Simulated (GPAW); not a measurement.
# TiS2 (P-3m1) in GPAW: a series of runs, part 2 of 2

GPAW 26.7.0.

## (4) Single point, PBE

run.py reads:

```python
from ase.dft.bandgap import bandgap
from ase.io import read, write
from ase.units import GPa
from gpaw import GPAW, PW

atoms = read('TiS2.xyz')

calc = GPAW(mode=PW(600),
            xc='PBE',
            kpts={'size': (9, 9, 5), 'gamma': True},
            occupations={'name': 'methfessel-paxton', 'order': 0, 'width': 0.014},
            nbands=24,
            convergence={'density': 1e-05, 'energy': 1e-05},
            maxiter=150,
            txt='gpaw.txt')
atoms.calc = calc
energy = atoms.get_potential_energy()
forces = atoms.get_forces()
stress = atoms.get_stress()
calc.write('gs.gpw')
write('result.traj', atoms)
print(f'Energy: {energy:.6f} eV')
print('Forces (eV/A):')
print(forces.round(4))
print('Stress (GPa):', (stress / GPa).round(3))
print('Fermi level:', round(calc.get_fermi_level(), 4), 'eV')
print(f'Gap: {bandgap(calc)[0]:.4f} eV, direct: {bandgap(calc, direct=True)[0]:.4f} eV')
```

TiS2.xyz reads:

```xyz
3
Lattice="3.4120000000 0.0000000000 0.0000000000 -1.7060000000 2.9548786777 0.0000000000 0.0000000000 0.0000000000 5.6950000000" Properties=species:S:1:pos:R:3 pbc="T T T"
Ti     0.0000000000      0.0000000000      0.0000000000
S      1.7060000002      0.9849595591      4.2712500000
S     -0.0000000002      1.9699191186      1.4237500000
```

Potentials or basis: GPAW PAW data sets (gpaw-data 1.2.1), pw.

Started as:

```
OMP_NUM_THREADS=1 python run.py
```

gpaw.txt:

```text
__  _  _
 | _ |_)|_||  |
 |__||  | ||/\| - 26.7.0

Input parameters:
  mode=PW(ecut=600.0),
  convergence={'density': 1e-05, 'energy': 1e-05},
  kpts=MonkhorstPack(size=(9, 9, 5), gamma=True),
  maxiter=150,
  nbands=24,
  occupations=Occupations(name='methfessel-paxton', order=0, width=0.014),
  xc=XC(name='PBE')

Diagonalizing LCAO Hamiltonian
Converting LCAO to pw mode

            S

         S

       Ti

Atoms  # Å, Bohr magnetons
|   | symbol |         x |        y |        z |    initial magnetic moments |
|---|--------|-----------|----------|----------|-----------------------------|
| 0 |     Ti |  0.000000 | 0.000000 | 0.000000 | ( 0.0000,  0.0000,  0.0000) |
| 1 |      S |  1.706000 | 0.984960 | 4.271250 | ( 0.0000,  0.0000,  0.0000) |
| 2 |      S | -0.000000 | 1.969919 | 1.423750 | ( 0.0000,  0.0000,  0.0000) |

Unit cell  # Å
| periodic |         x |        y |        z |  lengths |     angles |
|----------|-----------|----------|----------|----------|------------|
|      yes |  3.412000 | 0.000000 | 0.000000 | 3.412000 |  90.000000 |
|      yes | -1.706000 | 2.954879 | 0.000000 | 3.412000 |  90.000000 |
|      yes |  0.000000 | 0.000000 | 5.695000 | 5.695000 | 120.000000 |

Number of symmetries: 12
Symmetry operations  # r_c * U_cc + t_c -> r_c
|    | kind |            matrix            |
|----|------|------------------------------|
|  0 |  σ   |  1, 1, 0,  0,-1, 0,  0, 0, 1 |
|  1 |  S6  |  1, 1, 0, -1, 0, 0,  0, 0,-1 |
|  2 |  E   |  1, 0, 0,  0, 1, 0,  0, 0, 1 |
|  3 |  C2  |  1, 0, 0, -1,-1, 0,  0, 0,-1 |
|  4 |  C2  |  0, 1, 0,  1, 0, 0,  0, 0,-1 |
|  5 |  C3  |  0, 1, 0, -1,-1, 0,  0, 0, 1 |
|  6 |  S6  |  0,-1, 0,  1, 1, 0,  0, 0,-1 |
|  7 |  σ   |  0,-1, 0, -1, 0, 0,  0, 0, 1 |
|  8 |  σ   | -1, 0, 0,  1, 1, 0,  0, 0, 1 |
|  9 |  i   | -1, 0, 0,  0,-1, 0,  0, 0,-1 |
| 10 |  C3  | -1,-1, 0,  1, 0, 0,  0, 0, 1 |
| 11 |  C2  | -1,-1, 0,  0, 1, 0,  0, 0,-1 |

BZ-sampling:
  Number of BZ points: 405
  Number of IBZ points: 50

  Monkhorst-Pack size: [9, 9, 5]
  Monkhorst-Pack shift: [0, 0, 0]

K-points  # in reciprocal-cell coordinates
|     |                                coordinates |     weight |
|-----|--------------------------------------------|------------|
|   0 | (  0.00000000,   0.00000000,   0.00000000) | 0.00246914 |
|   1 | (  0.00000000,   0.00000000,   0.20000000) | 0.00493827 |
|   2 | (  0.00000000,   0.00000000,   0.40000000) | 0.00493827 |
|   3 | (  0.11111111,   0.00000000,  -0.40000000) | 0.01481481 |
|   4 | (  0.11111111,   0.00000000,  -0.20000000) | 0.01481481 |
|   5 | (  0.11111111,   0.00000000,   0.00000000) | 0.01481481 |
|   6 | (  0.11111111,   0.00000000,   0.20000000) | 0.01481481 |
|   7 | (  0.11111111,   0.00000000,   0.40000000) | 0.01481481 |
|   8 | (  0.22222222,  -0.11111111,   0.00000000) | 0.01481481 |
|   9 | (  0.22222222,  -0.11111111,   0.20000000) | 0.02962963 |
| ... |                                            |            |
|  49 | (  0.44444444,   0.44444444,   0.40000000) | 0.02962963 |

Plane wave coefficients: 1943
Cutoff: 600.0 eV

Spin-components: 1 (collinear spins)
Bands:           24
Projectors:      16
Spin-degeneracy: 2
Datatype:        complex128

Parallelization:
  kpt:    1
  domain: 1
  band:   1

Density:
  Valence electrons: 24.0
  Components: 1
  Grid points: [20 20 35]
  Charge: 0.0  # |e|

Potential:
  Grid points: [20 20 35]

species:
  Ti:
    name:    Titanium
    Z:       22.0
    valence: 12
    core:    10
    charge:  0.0  # [|e|]
    compensation charges:
      type: gauss
      rc: 0.38  # [Å]
      lmax: 2
    cutoffs:
      filter: 2.23  # [Å]
      core: 1.02  # [Å]
    projectors
    | kind |    occ | energy [eV] | rcut [Å] |
    |------|--------|-------------|----------|
    |   3s |  2.000 |     -62.623 |    1.270 |
    |   4s |  2.000 |      -4.466 |    1.270 |
    |   3p |  6.000 |     -38.862 |    1.058 |
    |   4p |  0.000 |      -1.466 |    1.058 |
    |   3d |  2.000 |      -4.258 |    1.058 |
    |    d |        |      22.953 |    1.058 |

    Using partial waves for Ti as LCAO basis

  S:
    name:    Sulfur
    Z:       16.0
    valence: 6
    core:    10
    charge:  0.0  # [|e|]
    compensation charges:
      type: gauss
      rc: 0.24  # [Å]
      lmax: 2
    cutoffs:
      filter: 1.77  # [Å]
      core: 1.66  # [Å]
    projectors
    | kind |    occ | energy [eV] | rcut [Å] |
    |------|--------|-------------|----------|
    |   3s |  2.000 |     -17.254 |    0.974 |
    |   3p |  4.000 |      -7.008 |    0.979 |
    |    s |        |       9.957 |    0.974 |
    |    p |        |      20.203 |    0.979 |
    |    d |        |       0.000 |    0.900 |

    Using partial waves for S as LCAO basis

Reference energy: -44939.254077  # eV

eigensolver:
  PPCG
  Converge bands: occupied
  niter=2

density mixing:
  MSR1-Mixer
  Pratt-step length: 0.05
  Maximum mixing coefficient: 0.75
  Old densities: 10
  SVD Regularization: 0.005
  Good broyden scale: 1.0
  Trust region scale: 1.0
  Backstep threshold: 4.0
  History deletion threshold: 6.0
  Fourier metric: weight=20.0, sigma=0.015

occupation numbers:
  Methfessel-Paxton:
    width: 0.0140  # eV
    order: 0

poisson solver:
  ecut: 4800.0  # eV

xc functional:
  name: PBE with 2 nearest neighbor stencil

convergence criteria:
- Maximum integral of absolute [dens]ity change: 1e-05 electrons / valence electron
- Maximum [total energy] change in last 3 cyles: 1e-05 eV / valence electron
- Maximum integral of absolute [eigenst]ate change: 4e-08 eV^2 / valence electron
maximum number of iterations: 150

SCF iterations
|iter     | |      energy | eigst |  dens |
|---------|-|-------------|-------|-------|
|iter:   1| |  -19.530511 | +0.10 |       |
|iter:   2| |  -19.262550 | -2.01 | -1.04 |
|iter:   3| |  -18.704978 | -1.52 | -1.11 |
|iter:   4| |  -18.713210 | -2.87 | -1.55 |
|iter:   5| |  -18.728603 | -3.20 | -1.78 |
|iter:   6| |  -18.718821 | -3.54 | -2.01 |
|iter:   7| |  -18.718753 | -5.08 | -2.86 |
|iter:   8| |  -18.718740c| -5.86 | -3.42 |
|iter:   9| |  -18.718744c| -7.07 | -3.74 |
|iter:  10| |  -18.718742c| -7.94c| -4.40 |
|iter:  11| |  -18.718742c| -8.49c| -5.18c|

Converged in 11 steps
Energy contributions relative to reference atoms: (reference = -44939.254077)

Energy contributions:
  Kinetic:          19.287332
  Coulomb:         -21.927130
  Zero:              0.274576
  External:          0.000000
  Xc:              -16.353457
  Entropy:          -0.000125
  Spinorbit:         0.000000
  ----------------------------
  Free energy:     -18.718805
  Extrapolated:    -18.718742

dipole moment: (-5.456441, -9.450834, -18.214791)  # |e|*Ang

Fermi level: 5.852
Eigenvalues  # (at kpt = [0.000, 0.000, 0.000])
| band index |      eig [eV] | occ [0-2] |
|------------|---------------|-----------|
|          0 |       -51.790 |     2.000 |
|        ... |               |           |
|          2 |       -27.981 |     2.000 |
|          3 |       -27.981 |     2.000 |
|          4 |        -7.897 |     2.000 |
|          5 |        -6.220 |     2.000 |
|          6 |         0.532 |     2.000 |
|          7 |         3.091 |     2.000 |
[... 8 lines left out ...]
|         16 |         9.297 |     0.000 |
|         17 |        11.909 |     0.000 |
|        ... |               |           |
|         23 |        18.261 |     0.000 |

No gap
No difference between direct/indirect transitions

Forces  # eV/Ang
|       x |       y |        z |
|---------|---------|----------|
| 0.00000 | 0.00000 |  0.00000 |  # Ti   0
| 0.00000 | 0.00000 |  0.09331 |  # S    1
| 0.00000 | 0.00000 | -0.09331 |  # S    2

Stress tensor  # eV/Ang^3
|        x |         y |         z |
|----------|-----------|-----------|
| 0.000021 |  0.000000 |  0.000000 |
| 0.000000 |  0.000021 | -0.000000 |
| 0.000000 | -0.000000 | -0.007196 |

# Writing to gs.gpw (mode='')
```

What came out:

- Free energy: -18.7188 eV
- Pressure: 0.4 GPa
- Largest force: 0.093 eV/Å
- Band gap on the k mesh: none (metal or under the smearing width)

Forces on the atoms (eV/Å):
```
Ti   0.000  0.000  0.000
S    0.000  0.000  0.093
S    0.000  0.000 -0.093
```

Levels at points of the mesh, in eV from the Fermi level:
```csv
k point,band 9,band 10,band 11,band 12,band 13,band 14,band 15,band 16
"(0.00, 0.00, 0.00)",-2.76,-0.02,0.07,0.07,0.50,0.50,0.92,3.45
```

## (5) Single point, PBE

run.py, as its differences from that of step 4:

```diff
@@ -2,4 +2,5 @@
 from ase.io import read, write
-from ase.units import GPa
+from ase.units import Bohr, GPa
 from gpaw import GPAW, PW
+from gpaw.elf import elf_from_dft_calculation
 
@@ -10,3 +11,3 @@
             kpts={'size': (9, 9, 5), 'gamma': True},
-            occupations={'name': 'methfessel-paxton', 'order': 0, 'width': 0.014},
+            occupations={'name': 'methfessel-paxton', 'order': 0, 'width': 0.015},
             nbands=24,
@@ -27 +28,6 @@
 print(f'Gap: {bandgap(calc)[0]:.4f} eV, direct: {bandgap(calc, direct=True)[0]:.4f} eV')
+
+# fields on the real-space grid
+write('density.cube', atoms, data=calc.get_pseudo_density() * Bohr**3)
+write('potential.cube', atoms, data=calc.get_electrostatic_potential())
+write('elf.cube', atoms, data=elf_from_dft_calculation(calc).data)
```

TiS2.xyz is that of step 4.

Started as:

```
OMP_NUM_THREADS=1 python run.py
```

Hardware: 1 thread of Arm Neoverse V1, shared host.

Results (log left out):

```yaml
Free_energy: -18.7188 eV
Pressure: 0.4 GPa
Largest_force: 0.094 eV/Å
Band_gap_on_the_k_mesh: none (metal or under the smearing width)
```

Forces on the atoms (eV/Å):
```
Ti   0.000  0.000  0.000
S    0.000  0.000  0.094
S    0.000  0.000 -0.094
```

Stress tensor (GPa, compression positive):
```
0.00 0.00 0.00
0.00 0.00 0.00
0.00 0.00 1.15
```

Levels at points of the mesh, in eV from the Fermi level:
| k point | band 10 | band 11 | band 12 | band 13 | band 14 | band 15 |
| --- | --- | --- | --- | --- | --- | --- |
| (0.00, 0.00, 0.00) | -0.02 | 0.07 | 0.07 | 0.50 | 0.50 | 0.91 |

## (6) Single point, PBE

run.py, as its differences from that of step 5:

```diff
@@ -11,3 +11,3 @@
             kpts={'size': (9, 9, 5), 'gamma': True},
-            occupations={'name': 'methfessel-paxton', 'order': 0, 'width': 0.015},
+            occupations={'name': 'methfessel-paxton', 'order': 0, 'width': 0.016},
             nbands=24,
```

TiS2.xyz is that of step 5.

Potentials or basis: GPAW PAW data sets (gpaw-data 1.2.1), pw.

Started as:

```
OMP_NUM_THREADS=1 python run.py
```

It converged, with:

```yaml
Free_energy: -18.7188 eV
Pressure: 0.4 GPa
Largest_force: 0.094 eV/Å
Band_gap_on_the_k_mesh: none (metal or under the smearing width)
```

Forces in eV/Å, atoms in the order of the input:
```
Ti   0.000  0.000  0.000
S    0.000  0.000  0.094
S    0.000  0.000 -0.094
```

Stress tensor (GPa, compression positive):
```
0.00 0.00 0.00
0.00 0.00 0.00
0.00 0.00 1.15
```

Levels at points of the mesh, in eV from the Fermi level:
```csv
k point,band 9,band 10,band 11,band 12,band 13,band 14,band 15,band 16
"(0.00, 0.00, 0.00)",-2.76,-0.02,0.07,0.07,0.50,0.50,0.91,3.45
```

## (7) Summary

```tsv
smearing	gap on the mesh (eV)	pressure (GPa)	largest force (eV/Å)
gaussian 0.012 eV	none	0.4	0.09
gaussian 0.013 eV	none	0.4	0.09
gaussian 0.014 eV	none	0.4	0.09
gaussian 0.015 eV	none	0.4	0.09
gaussian 0.016 eV	none	0.4	0.09
```

Alike in all rows: task single point; level PBE; potentials or basis GPAW PAW data sets (gpaw-data 1.2.1), pw; no spin polarisation; cell as given; k mesh 9 × 9 × 5; cutoff (eV) 600.

Every run on the cell as given and a fine mesh finds a metal.

Absolute energies hang on the potentials; compare differences alone.
